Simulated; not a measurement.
**Defect calculation, host CdTe**

Method: DFT PBE, scalar-relativistic, plane waves, PAW. Run with 420 eV cutoff, 2×2×2 k-mesh, shifted by half a step, Gaussian smearing of 0.01 eV, collinear spin in charge +1 alone.

Host crystal, relaxed:

```xyz
4
Lattice="2.3383 -4.0466 0.0000 2.3383 4.0466 0.0000 0.0000 0.0000 7.6666" Properties=species:S:1:pos:R:3 pbc="T T T"
Cd    2.3383   -2.7008    7.6684
Cd    2.3383    2.7008    3.8351
Te    2.3383    2.6942    6.7065
Te    2.3383   -2.6942    2.8732
```

Supercell of 32 atoms, rows in host cell vectors: 1 -1 -1; -1 1 -1; 2 2 1. Atoms relax at the host's cell, keeping the symmetry that the supercell leaves at the site. The cell is small, so energies carry finite-size errors of tenths of an eV. The host's Kohn–Sham gap is 0.61 eV. Atoms are taken from and returned to the elements' standard states. Charged cells are corrected for image charges with the computed static dielectric tensor (mean 12.0) and aligned with the host's potential at far atoms (alignment terms reach 0.50 eV; the program doubts the alignment in some charges, where it is up to 0.50 eV). No band-filling term is added, and the Fermi level counts from the host's valence band top.

Spin-orbit coupling is left out, which matters for the bands and energies of heavy elements. Starting moments were lost in some runs.

The defect is an interstitial at (0.500, 0.500, 0.438) of the host cell.

| charge | E_f at the valence band top (eV) | over the neutral state (eV) | moment (μB) | largest move (Å) | atoms near the site |
| --- | --- | --- | --- | --- | --- |
| +2 | 0.17 | -1.17 | 0.00 | 2.37 | 3 Te at 2.87 Å, 1 Cd at 3.36 Å |
| +1 | 0.61 | -0.73 | 0.00 | 1.88 | 3 Te at 3.10 Å, 3 Cd at 3.16 Å |
| 0 | 1.34 | 0.00 | 0.00 | 1.88 | 2 Cd at 3.03 Å, 1 Cd at 3.06 Å, 1 Te at 3.19 Å, 2 Te at 3.22 Å |

Among the charges computed the stable one is +2 at the valence band top, changing to +1 at 0.44 eV. In charge 0 the extra carrier would gain by moving to a band edge of the host, so it isn't bound in the gap. In charge +1 the cell has partly filled bands: a level of the defect may be part filled, the carrier may sit in the host's bands, or levels may cross between the k points, so transitions that involve it are doubtful. Without the alignment that the program doubts, the level (+2/+1) would lie at 0.94 eV, outside the gap, so these runs don't decide whether the defect changes charge there. Other sites of the defect weren't tried.

Task: Which element is it? Judge by the nearest distance in charge 0 and covalent radii.
A. Li
B. Cd
C. B
D. K
E. Al

Result: B. The nearest neighbour is Cd at 3.03 Å, and the summed covalent radii with Cd are 2.65 Å for Al, 2.28 Å for B, 2.88 Å for Cd, 3.47 Å for K, 2.72 Å for Li, so Cd fits best. Bonds can miss such sums by a tenth of an ångström or more.

This wurtzite form isn't the usual stable structure of the compound.

Time and hardware: 6 of the runs behind this (inputs of 2 to 33 atoms) needed 10 s to 6.1 min of wall time each (median 2.1 min), on 1 to 4 threads of Intel Xeon 6975P-C (Granite Rapids), where recorded. Among them: PBE single point (32 atoms), 18 s on 4 threads; PBE relaxation (3 runs, 33 atoms), 3.8 to 6.1 min each on 4 threads. Launch command of the longest: `dft run input.yaml --threads 4 --pin off --max-ram 10240MiB --backend cpu --events-out ev --progress --plain --runs-dir out`. This isn't a like-for-like benchmark. Some machines were shared, and the program was a development build.
